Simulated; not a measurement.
Could Ti2O3 exist in this structure?

Plane-wave DFT with scalar-relativistic PAW potentials. The crystal relaxes under PBE to R-3c with a = 5.101 Å, c = 14.006 Å, 10.52 Å³/atom. No spin polarisation.

```
Ti O
1.0
     2.55029    1.47241    4.66881
    -2.55029    1.47241    4.66881
     0.00000   -2.94483    4.66881
Ti O
4 6
Direct
  0.84525 0.84525 0.84525
  0.65475 0.65475 0.65475
  0.15475 0.15475 0.15475
  0.34525 0.34525 0.34525
  0.06224 0.43776 0.75000
  0.75000 0.06224 0.43776
  0.43776 0.75000 0.06224
  0.93776 0.56224 0.25000
  0.25000 0.93776 0.56224
  0.56224 0.25000 0.93776
```

Test it against the elements, against displacements at the zone centre and against strain.

- Energy over the elements: -2.886 eV/atom (PBE, standard states in the same functional, gases uncorrected)
- Optical modes at Γ: all 27 real, 209 to 537 cm⁻¹ (PBEsol, no gap at this level, so no LO-TO term)
- Least eigenvalue of the elastic tensor: 74 GPa (PBEsol, smearing 0.15 eV on a cell relaxed with it; where the run has no gap this value hangs on mesh and smearing)

It passes all three tests. So it is a local minimum against everything tried and bound against the elements. Modes at other wave vectors, other structures and decomposition into other compounds weren't tested here. The modes and the tensor belong to cells relaxed at their own level (10.19 Å³/atom for the tensor), not to the cell shown; modes and shear constants soften as a cell grows, so the larger cell shown may fail a test that the smaller one passes.

Spin polarisation was left out, and a magnetic state may lie lower.

Timing: 7 timed runs behind this took 4.8 s to 47 min of wall time each (median 39 s), on 1 to 4 threads of various AMD EPYC, Arm Neoverse and Intel Xeon processors (where recorded). Of these: PBE cell relaxation (10 atoms), 2.6 min on 4 threads; PBEsol elastic-constant run (10 atoms), 6.3 min on 4 threads; PBEsol phonon run, 47 min on 4 threads. This isn't a like-for-like benchmark. Some hosts were shared with other jobs. The program was a development build.
